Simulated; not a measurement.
**How much do the gradients of Li2O with nitrogen replacing O depend on the method?**

Cell: a supercell of Li2O (antifluorite type, Fm-3m) built from a measured structure from the Crystallography Open Database (COD), with the ions relaxed around the defect (PBE).

Space group Fm-3m (No. 225); a = 9.2200 Å.

| site | Wyckoff | site symmetry | x | y | z |
| --- | --- | --- | --- | --- | --- |
| Li1 | 32f | .3m | 0.1223 | 0.1223 | 0.1223 |
| Li4 | 32f | .3m | 0.6264 | 0.3736 | 0.3736 |
| N | 4a | m-3m | 0.0000 | 0.0000 | 0.0000 |
| O18 | 24d | m.mm | 0.2500 | 0.2500 | 0.0000 |
| O24 | 4b | m-3m | 0.5000 | 0.5000 | 0.5000 |

One atom of each set is listed; the run and its k-mesh use a cell of 24 atoms with edges of 6.52, 6.52, 6.52 Å.

First run. Computed with an electronic-structure code: DFT, PBE, plane waves and PAW, scalar-relativistic, 420 eV cutoff, Γ-centred 4×4×4 k-points, Fermi–Dirac smearing 0.01 eV, cell charge -1.

```json
{"site": "Li1", "V_zz (10²¹ V/m²)": "-0.21", "η": "0.00"}
{"site": "Li4", "V_zz (10²¹ V/m²)": "0.038", "η": "0.00"}
{"site": "N", "V_zz (10²¹ V/m²)": "0.00", "η": "–"}
{"site": "O18", "V_zz (10²¹ V/m²)": "-0.97", "η": "0.28"}
```

Second run. The same atoms and settings, except that the functional is r2SCAN and the cutoff is 500 eV.

Q: What does the second run give?

A: 

```json
{"site": "Li1", "V_zz": "-0.22", "η": "0.00", "change of V_zz": "-0.01"}
{"site": "Li4", "V_zz": "0.039", "η": "0.00", "change of V_zz": "0.00"}
{"site": "N", "V_zz": "0.00", "η": "–", "change of V_zz": "0.00"}
{"site": "O18", "V_zz": "-1.05", "η": "0.28", "change of V_zz": "-0.08"}
```

The largest change of V_zz is on O18, from -0.97 to -1.05. In per cent, |V_zz| changes by +9 on O (all sites that start above 0.5). Other sites without a gradient aren't listed.

The defect repeats with the cell of 24 atoms, so it feels its images: sites between two images don't show the values beside a lone defect, and zeros or small values of η there can come from the images' arrangement. The relaxation keeps the site symmetry m-3m of the start, so the impurity can't leave its site; a start off the site could end lower. A uniform background compensates the cell's charge. With these PAW files V_zz is typically within 2 to 3 % of all-electron values, but misses above 10 % occur on Li.
For the first run: The cell keeps the host's lattice, where the PBE pressure is -5 GPa (in a charged cell this depends on the convention for the mean potential).
For the second run: The cell keeps the host's lattice, where the r2SCAN pressure is -8 GPa (in a charged cell this depends on the convention for the mean potential).

Time and hardware: of two timed runs behind this (inputs of 24 atoms), the shorter needed 20 s of wall time and the longer 21 s, on one thread of Arm Neoverse V2. Launch command: `dft run input.yaml --threads 1 --pin off --max-ram 2560MiB --backend cpu --events-out ev --progress --plain --runs-dir out`. The machines were shared, and the program was a development build.
